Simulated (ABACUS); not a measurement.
TaC:

```xyz
2
Lattice="0.0000 2.2230 2.2230 2.2230 0.0000 2.2230 2.2230 2.2230 0.0000" Properties=species:S:1:pos:R:3 pbc="T T T"
Ta    0.0000    0.0000    0.0000
C     2.2230    2.2230    2.2230
```

* Program: ABACUS 3.10.1
* Task: single point
* Functional: PBE
* Potentials or basis: PseudoDojo NC SR 0.4.1 PBE standard
* Cutoff: 1361 eV
* Density cutoff: 5442 eV
* Basis: DZP LCAO (the cutoffs set its grid)
* k mesh: 10 × 10 × 10
* Occupations: fermi-dirac, width 0.05 eV
* Spin: no spin polarisation

On this cell: pressure 7.5 GPa; largest force zero by symmetry; band gap on the k mesh none (metal or under the smearing width).

The same run follows on a disturbed copy (atoms moved at random, drawn with an rms of 0.05 Å):

```xyz
2
Lattice="0.0000 2.2230 2.2230 2.2230 0.0000 2.2230 2.2230 2.2230 0.0000" Properties=species:S:1:pos:R:3 pbc="T T T"
Ta   -0.0618   -0.0140   -0.0017
C     2.2275    2.2259    2.2013
```

Q: What does the disturbed cell give?

A: The energy (extrapolated to zero smearing) moves by +17.3 meV/atom; pressure 8.3 GPa; largest force 0.977 eV/Å; band gap on the k mesh none (metal or under the smearing width).

Forces in eV/Å, atoms in the order of the input:
```
Ta   0.913  0.225 -0.267
C   -0.913 -0.225  0.267
```

Stress tensor (GPa, compression positive):
```
 9.80 -0.01  0.01
-0.01  7.45  0.00
 0.01  0.00  7.52
```

Caveats: the atomic orbitals were generated for these runs and aren't a published set; the basis of atomic orbitals isn't converged, which shifts pressures, moduli and gaps.

Cost: of two timed runs behind this (PBE single point; inputs of 2 atoms), the shorter needed 5.6 s of wall time and the longer 14 s, on 4 MPI ranks of AMD EPYC 7B13 (Zen 3). Launch command: `OMP_NUM_THREADS=1 mpirun -np 4 abacus > log`. The hosts were shared with other jobs, which can slow a run.
